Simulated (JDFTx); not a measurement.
Runs of JDFTx 1.7.0 (patched build) on AlAs. The structure is cubic, space group F-43m (No. 216). Conventional cell: a = 5.661 Å, b = 5.661 Å, c = 5.661 Å, α = 90.00°, β = 90.00°, γ = 90.00°. As (site symmetry -43m) has 4 Al at 2.45 Å as nearest neighbours. Al (site symmetry -43m) has 4 As at 2.45 Å as nearest neighbours. 

```csv
task,level,potentials or basis,cutoff (eV),band ratio of the Davidson solver,max SCF steps,SCF threshold on the energy,solver of the electrons,further solve for the empty bands,gap on the mesh (eV),pressure (GPa),V0 of scaled cells (Å³/atom),B0 (GPa)
single point,PBEsol,PseudoDojo-SR-PBEsol-0.4.1-standard,1143,-,100,1e-09 Ha,scf,yes,(a),0.5,-,-
single point,r2SCAN,SG15-PBE-1.2,1088,-,100,1e-09 Ha,scf,yes,1.70,2.0,-,-
single point,LDA,PseudoDojo-SR-LDA-0.4.1-standard,1088,-,100,1e-09 Ha,scf,yes,1.35,-1.5,-,-
equation of state,LDA,PseudoDojo-SR-LDA-0.4.1-standard with smoothed tails,1088,-,100,1e-09 Ha,scf,-,-,-,22.24,(b)
equation of state,PBEsol,PseudoDojo-SR-PBEsol-0.4.1-standard with smoothed tails,1143,-,100,1e-09 Ha,scf,-,-,-,22.84,72
```

Alike in all rows: no spin polarisation; cell as given; k mesh 8 × 8 × 8; smearing fermi-dirac 0.05 eV.

Task: Fill in the values left out.

Result: (a) 1.33; (b) 75.

Caveats: the empty levels aren't tightly converged (some runs); the potentials were made for another functional, which shifts forces and pressure (some runs).

A k mesh can miss the band edges, and the runs leave out spin-orbit coupling on As.

The runs don't all hold the same shells in valence.

Runs at the PBE level aren't shown here.

Wall time of the runs with 2 atoms in the input, where recorded: LDA single point, 91 s; PBEsol single point, 97 s; r2SCAN single point, 6.1 min. They ran on one thread of Arm Neoverse V2. Launch command: `jdftx -c 1 -i AlAs.in -o AlAs.out`. This isn't a like-for-like benchmark. The hosts were shared with other jobs.
